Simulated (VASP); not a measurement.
# GaAs (Imm2) in VASP: notebook

One crystal, GaAs, is run at these levels: r2SCAN; tasks: single point.

Everything below comes from runs of VASP 6.6.1. Logs are shortened: lines on timing, memory, paths and dates and some standing lists are left out, and cuts for length are marked.

### Step 1. The crystal as given

The structure is orthorhombic, space group Imm2 (No. 44). The conventional cell has a = 4.956 Å, b = 5.263 Å, c = 2.970 Å, α = 90.00°, β = 90.00°, γ = 90.00°. Around As (site symmetry mm2) lie 4 Ga at 2.67 to 2.69 Å and 2 As at 2.97 Å. Ga (site symmetry mm2) is surrounded by 4 As at 2.67 to 2.69 Å and 2 Ga at 2.97 Å.

Measurements of this composition are mostly on another form, of space group No. 216.

### Step 2. Single point, r2SCAN

INCAR reads:

```
ADDGRID  = F            
ALGO     = Normal         # electronic algorithm
EDIFF    = 1E-6           # SCF threshold, eV
ENCUT    = 500            # plane-wave cutoff, eV
ISIF     = 2              # what is computed and relaxed
ISMEAR   = 0              # smearing method
LASPH    = T              # aspherical terms in the spheres
LCHARG   = F              # write CHGCAR
LMIXTAU  = T            
LREAL    = F              # projectors in reciprocal space
LWAVE    = F              # write WAVECAR
METAGGA  = R2SCAN         # meta-GGA
NBANDS   = 16             # bands
NELM     = 100            # most SCF steps
PREC     = Accurate       # precision mode
SIGMA    = 0.05           # smearing width, eV
```

KPOINTS reads:

```
k-points
0
Gamma
  11 11 11
```

POSCAR reads:

```
GaAs
1.0
   -2.4780500000      2.6317040000      1.4848330000
    2.4780500000     -2.6317040000      1.4848330000
    2.4780500000      2.6317040000     -1.4848330000
As Ga
1 1
Direct
    0.9524160000      0.9524160000      0.0000000000
    0.6020630000      0.1020630000      0.5000000000
```

Potentials or basis: VASP PAW PBE potentials, release 64 (As, Ga_d).

On the command line:

```sh
$ cat potpaw_PBE.64/As/POTCAR potpaw_PBE.64/Ga_d/POTCAR > POTCAR
$ mpirun -np 1 vasp_std > vasp.out
```

OUTCAR:

```text
EDIFF = 1E-6
   ENCUT = 500
   ISIF = 2
   ISMEAR = 0
   LASPH = T
   LREAL = F
   METAGGA = R2SCAN
   NELM = 100
   PREC = Accurate

 Found    216 irreducible k-points:

 Following reciprocal coordinates:
            Coordinates               Weight
  0.000000  0.000000  0.000000      1.000000
  0.090909 -0.000000  0.000000      4.000000
  0.181818 -0.000000  0.000000      4.000000
  0.272727  0.000000  0.000000      4.000000
  0.363636  0.000000 -0.000000      4.000000
  0.454545  0.000000 -0.000000      4.000000
   k-points           NKPTS =    216   k-points in BZ     NKDIM =    216   number of bands    NBANDS=     16
   number of dos      NEDOS =    301   number of ions     NIONS =      2
   total plane-waves  NPLWV =  21952
   dimension x,y,z NGX =    28 NGY =   28 NGZ =   28
   dimension x,y,z NGXF=    56 NGYF=   56 NGZF=   56
   ions per type =               1   1
   NGX,Y,Z   is equivalent  to a cutoff of  11.91, 11.91, 11.91 a.u.
   NGXF,Y,Z  is equivalent  to a cutoff of  23.82, 23.82, 23.82 a.u.
 SYSTEM =  unknown system
   PREC   = accura    normal or accurate (medium, high low for compatibility)
   ISTART =      0    job   : 0-new  1-cont  2-samecut
   ICHARG =      2    charge: 1-file 2-atom 10-const
   ISPIN  =      1    spin polarized calculation?
   LNONCOLLINEAR =      F non collinear calculations
   LSORBIT =      F    spin-orbit coupling
   LASPH  =      T    aspherical Exc in radial PAW
   ENCUT  =  500.0 eV  36.75 Ry    6.06 a.u.   7.12  7.12  7.12*2*pi/ulx,y,z
   NELM   =    100;   NELMIN=  2; NELMDL= -5     # of ELM steps
   EDIFF  = 0.1E-05   stopping-criterion for ELM
   LREAL  =      F    real-space projection
   EDIFFG = 0.1E-04   stopping-criterion for IOM
   NSW    =      0    number of steps for IOM
   IBRION =     -1    ionic relax: 0-MD 1-quasi-New 2-CG
   NFREE  =      0    steps in history (QN), initial steepest desc. (CG)
   ISIF   =      2    stress and relaxation
   ISYM   =      2    0-nonsym 1-usesym 2-fastsym
   POTIM  = 0.5000    time-step for ionic-motion
   TEBEG  =    0.0;   TEEND  =   0.0 temperature during run
   PSTRESS=    0.0 pullay stress
   NELECT =      18.0000    total number of electrons
   NUPDOWN=      -1.0000    fix difference up-down
   EMIN   =  10.00;   EMAX   =-10.00  energy-range for DOS
   EFERMI =   0.00;   METHOD = LEGACY
   ISMEAR =     0;   SIGMA  =   0.05  broadening in eV -4-tet -1-fermi 0-gaus
   EFERMI_NEDOS =   21; number of points for ismear=-14 and -15
   IALGO  =     38    algorithm
   IMIX   =      4    mixing-type and parameters
     AMIX     =   0.40;   BMIX     =  1.00
     AMIX_MAG =   1.60;   BMIX_MAG =  1.00
  volume/ion in A,a.u.               =      19.37       130.69
  Fermi-wavevector in a.u.,A,eV,Ry     =   1.268053  2.396273 21.877605  1.607959
  Thomas-Fermi vector in A             =   2.401168
   LORBIT       =      0    0 simple, 1 ext, 2 COOP (PROOUT), +10 PAW based schemes
   METAGGA = R2SCAN    functional components
   LHFCALC =     F    Hartree Fock is set to
   AEXX    =    0.0000 exact exchange contribution
   IVDW    =     0    specifies the selected vdW correction
   LEPSILON=     F    determine dielectric tensor
   LRPA    =     F    only Hartree local field effects (RPA)
 non-spin polarized calculation
 Gauss-broadening in eV      SIGMA  =   0.05
  energy-cutoff  :      500.00
  volume of cell :       38.73
 maximum number of plane-waves:       997
   NGX = 15   NGY = 15   NGZ = 15

 number of electron      18.0000001 magnetization

 Free energy of the ion-electron system (eV)
  ---------------------------------------------------
  ext. energy  EPLUGINS =         0.00000000
  ---------------------------------------------------
  free energy    TOTEN  =       -26.06335404 eV

  energy without entropy =      -26.06241016  energy(sigma->0) =      -26.06288210

 E-fermi :   5.5196     XC(G=0): -11.4463

 val. band max:        5.4912542235   @ k =  -0.3636  -0.4545   0.1818
 cond. band min:       5.5256265247   @ k =   0.3636   0.4545   0.0000
 fundamental gap:      0.0343723013
 Fermi energy:         5.5196137564

 k-point     1 :       0.0000    0.0000    0.0000
  band No.  band energies     occupation
      1     -10.1008      2.00000
      2      -9.9468      2.00000
      3      -9.9461      2.00000
      4      -9.9076      2.00000
      5      -9.8836      2.00000
      6      -8.5375      2.00000
[... 8 lines left out ...]
     15      16.5733      0.00000
     16      17.8116      0.00000

 k-point     2 :       0.0909   -0.0000    0.0000
  band No.  band energies     occupation
      1     -10.0822      2.00000
      2      -9.9491      2.00000
      3      -9.9430      2.00000
      4      -9.9163      2.00000
      5      -9.8912      2.00000
      6      -8.3625      2.00000
[... 8 lines left out ...]
     15      16.8170      0.00000
     16      17.9403      0.00000

 k-point     3 :       0.1818   -0.0000    0.0000
  band No.  band energies     occupation
      1     -10.0328      2.00000
      2      -9.9549      2.00000
      3      -9.9458      2.00000
      4      -9.9285      2.00000
      5      -9.9114      2.00000
      6      -7.8440      2.00000
[... 8 lines left out ...]
     15      15.2584      0.00000
     16      18.7861      0.00000

 k-point     4 :       0.2727    0.0000    0.0000
  band No.  band energies     occupation
      1      -9.9804      2.00000
      2      -9.9760      2.00000
      3      -9.9565      2.00000
      4      -9.9310      2.00000
      5      -9.9178      2.00000
      6      -7.0096      2.00000
[... 8 lines left out ...]
     15      14.2952      0.00000
     16      19.5573      0.00000

 k-point     5 :       0.3636    0.0000   -0.0000
  band No.  band energies     occupation
      1     -10.0053      2.00000
      2      -9.9855      2.00000
      3      -9.9586      2.00000
      4      -9.9062      2.00000
      5      -9.8941      2.00000
      6      -5.9441      2.00000
[... 8 lines left out ...]
     15      14.9906      0.00000
     16      20.7233      0.00000

 k-point     6 :       0.4545    0.0000   -0.0000
  band No.  band energies     occupation
      1     -10.0228      2.00000
      2      -9.9969      2.00000
      3      -9.9643      2.00000
      4      -9.8992      2.00000
      5      -9.8588      2.00000
      6      -4.9583      2.00000
[... 8 lines left out ...]
     15      17.3789      0.00000
     16      18.2293      0.00000

 [... further k-points ...]
[... 5 lines left out ...]
  --------------------------------------------------------------------------------------
  -------------------------------------------------------------------------------------
  Total       -0.5489993     -0.6458299     -0.6560555      0.0000000      0.0000000      0.0000000
  in kB      -22.7089835    -26.7143133    -27.1372868      0.0000000      0.0000000      0.0000000
  external PRESSURE =     -25.5201946 kB  Pullay stress =       0.0000000 kB

 VOLUME and BASIS-vectors are now :
 -----------------------------------------------------------------------------
  energy-cutoff  :      500.00
  volume of cell :       38.73
      direct lattice vectors                 reciprocal lattice vectors
    -2.478050000  2.631704000  1.484833000     0.000000000  0.189990972  0.336738206
     2.478050000 -2.631704000  1.484833000     0.201771554  0.000000000  0.336738206
     2.478050000  2.631704000 -1.484833000     0.201771554  0.189990972  0.000000000

 POSITION                                       TOTAL-FORCE (eV/Angst)
 -----------------------------------------------------------------------------------
      0.00000      0.00000      2.82836         0.000000      0.000000     -0.036753
      0.00000      2.63170      0.30309        -0.000000     -0.000000      0.036753
 -----------------------------------------------------------------------------------
    total drift:                               -0.000030     -0.000009     -0.003558

  FREE ENERGIE OF THE ION-ELECTRON SYSTEM (eV)
  ---------------------------------------------------
  free  energy   TOTEN  =       -26.0633540364 eV

  energy  without entropy=      -26.0624101634  energy(sigma->0) =      -26.06288210
```

OSZICAR:

```text
N       E                     dE             d eps       ncg     rms          rms(c)
DAV:   1     0.614389993054E+02    0.61439E+02   -0.90900E+03  6944   0.171E+03
DAV:   2    -0.221340594491E+02   -0.83573E+02   -0.79933E+02  7968   0.325E+02
DAV:   3    -0.280287187542E+02   -0.58947E+01   -0.58663E+01  8344   0.637E+01
DAV:   4    -0.281050901051E+02   -0.76371E-01   -0.76358E-01  8584   0.795E+00
DAV:   5    -0.281059687646E+02   -0.87866E-03   -0.87865E-03  8592   0.799E-01    0.243E+00
DAV:   6    -0.260204968725E+02    0.20855E+01   -0.47910E-01  8896   0.116E+01    0.146E+00
DAV:   7    -0.259650505465E+02    0.55446E-01   -0.26889E-01  8152   0.536E+00    0.737E-01
DAV:   8    -0.260440342869E+02   -0.78984E-01   -0.18690E-01  7480   0.334E+00    0.256E-01
DAV:   9    -0.260551368088E+02   -0.11103E-01   -0.99956E-03  8664   0.731E-01    0.197E-01
DAV:  10    -0.260601783446E+02   -0.50415E-02   -0.96400E-03  7760   0.641E-01    0.864E-02
DAV:  11    -0.260630794707E+02   -0.29011E-02   -0.42734E-03  7352   0.541E-01    0.616E-02
DAV:  12    -0.260632050378E+02   -0.12557E-03   -0.68696E-04  7408   0.214E-01    0.328E-02
DAV:  13    -0.260632732306E+02   -0.68193E-04   -0.14529E-04  8560   0.138E-01    0.285E-02
DAV:  14    -0.260633511411E+02   -0.77910E-04   -0.70172E-05  7680   0.106E-01    0.532E-03
DAV:  15    -0.260633535328E+02   -0.23917E-05   -0.43047E-06  9160   0.210E-02    0.215E-03
DAV:  16    -0.260633549830E+02   -0.14502E-05   -0.17369E-06  6216   0.156E-02    0.613E-04
DAV:  17    -0.260633540364E+02    0.94659E-06   -0.53201E-07  5200   0.920E-03
   1 F= -.26063354E+02 E0= -.26062882E+02  d E =-.943873E-03
```

Run time: 4.4 min. Hardware: 1 thread of Intel Xeon 6975P-C (Granite Rapids), shared host; peak memory 0.27 GiB.

These settings aren't checked as converged: the numbers below hold their error.

Results:

```yaml
Free_energy: -26.0634 eV
Pressure: -2.6 GPa
Largest_force: 0.037 eV/Å
Band_gap_on_the_k_mesh: none (metal or under the smearing width)
```

Caveat: the PAW data sets were made with another functional, which shifts forces and pressure a little.

### Step 3. Single point, r2SCAN

INCAR is that of step 2.

KPOINTS is that of step 2.

POSCAR reads:

```
GaAs
1.0
   -2.4780500000      2.6317040000      1.4848330000
    2.4780500000     -2.6317040000      1.4848330000
    2.4780500000      2.6317040000     -1.4848330000
As Ga
1 1
Direct
    0.9352960000      0.9226170000     -0.0160280000
    0.5929210000      0.1123900000      0.5106690000
```

Potentials or basis: VASP PAW PBE potentials, release 64 (As, Ga_d).

On the command line:

```sh
$ cat potpaw_PBE.64/As/POTCAR potpaw_PBE.64/Ga_d/POTCAR > POTCAR
$ mpirun -np 1 vasp_std > vasp.out
```

Run time: 13 min. Hardware: 1 thread of Intel Xeon 6975P-C (Granite Rapids), shared host; peak memory 0.5 GiB.

These settings aren't checked as converged: the numbers below hold their error.

Results:

* Free energy: -26.0382 eV
* Pressure: -1.9 GPa
* Largest force: 0.379 eV/Å
* Band gap on the k mesh: none (metal or under the smearing width)

Caveat: the PAW data sets were made with another functional, which shifts forces and pressure a little.

### Step 4. Single point, r2SCAN

Edit INCAR of step 3 so:

```diff
@@ -14,3 +14,3 @@
 NELM     = 100            # most SCF steps
-PREC     = Accurate       # precision mode
+PREC     = Low            # precision mode
 SIGMA    = 0.05           # smearing width, eV
```

KPOINTS is that of step 3.

POSCAR reads:

```
GaAs
1.0
   -2.4780500000      2.6317040000      1.4848330000
    2.4780500000     -2.6317040000      1.4848330000
    2.4780500000      2.6317040000     -1.4848330000
As Ga
1 1
Direct
    0.9524160000      0.9524160000      0.0000000000
    0.6020630000      0.1020630000      0.5000000000
```

On the command line:

```sh
$ cat potpaw_PBE.64/As/POTCAR potpaw_PBE.64/Ga_d/POTCAR > POTCAR
$ mpirun -np 1 vasp_std > vasp.out
```

Wall time 1.8 min (1 thread of Intel Xeon 6975P-C (Granite Rapids), shared host); peak memory 0.22 GiB.

These settings aren't checked as converged: the numbers below hold their error.

What came out:

```yaml
Free_energy: -26.0843 eV
Pressure: -2.7 GPa
Largest_force: 0.063 eV/Å
Band_gap_on_the_k_mesh: none (metal or under the smearing width)
```

Caveat: the PAW data sets were made with another functional, which shifts forces and pressure a little.
